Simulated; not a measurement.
**SiO2: random displacements**

Level of theory: DFT LDA, scalar-relativistic, plane waves, PAW. The runs took a 420 eV cutoff, a Γ-centred 6×6×4 mesh and Gaussian smearing (0.05 eV). No spin polarisation. Energies are free energies at this smearing, counted from the undisturbed cell; pressure is positive in compression.

The undisturbed cell (relaxed at this level; this form isn't the usual structure):

```yaml
crystal:
  lattice:
    - [5.03870, 0.00000, 0.00000]
    - [-2.51935, 4.36364, 0.00000]
    - [0.00000, 0.00000, 5.52485]
  atoms:
    - { symbol: Si, position: [0.00000, 0.50000, 0.33333] }
    - { symbol: Si, position: [0.50000, 0.50000, 0.66667] }
    - { symbol: Si, position: [0.50000, 0.00000, 0.00000] }
    - { symbol: O, position: [0.58439, 0.79220, 0.83333] }
    - { symbol: O, position: [0.79220, 0.58439, 0.50000] }
    - { symbol: O, position: [0.79220, 0.20780, 0.16667] }
    - { symbol: O, position: [0.41561, 0.20780, 0.83333] }
    - { symbol: O, position: [0.20780, 0.41561, 0.50000] }
    - { symbol: O, position: [0.20780, 0.79220, 0.16667] }
```

The atoms are displaced (Å, in the unstrained cell):

```tsv
atom	ux	uy	uz
Si1	-0.136	0.499	-0.088
Si2	-0.478	0.067	-0.236
Si3	0.077	0.074	0.009
O4	-0.022	0.185	0.261
O5	-0.405	0.155	0.122
O6	0.080	-0.309	-0.119
O7	0.365	-0.145	0.306
O8	0.297	0.013	-0.230
O9	0.223	-0.539	-0.025
```

Strain (Voigt, engineering shear): (-0.0400, 0.0020, 0.0325, 0.1362, -0.0832, 0.0008).

Q: What are the energy change, the stress and the forces?

A: ΔE = 5845.8 meV/atom; stress (xx, yy, zz, yz, xz, xy; compression positive) (127.65, 79.21, 182.41, -19.22, 45.11, -13.62) GPa; gap on the mesh 0.33 eV.
```
atom Fx (eV/Å) Fy Fz
 Si1     -40.22  -15.80   51.58
 Si2      24.91   24.98   56.82
 Si3      40.51  -62.28   45.14
  O4       7.71  -11.66  -10.15
  O5      12.11    3.25   -4.31
  O6      13.93    9.56   16.78
  O7     -64.35   63.67  -56.45
  O8     -29.59  -27.51  -47.58
  O9      35.00   15.78  -51.83
```

Cost: 1 run of about 1.3 core-minutes, on AMD EPYC (Zen 3) (shared hosts).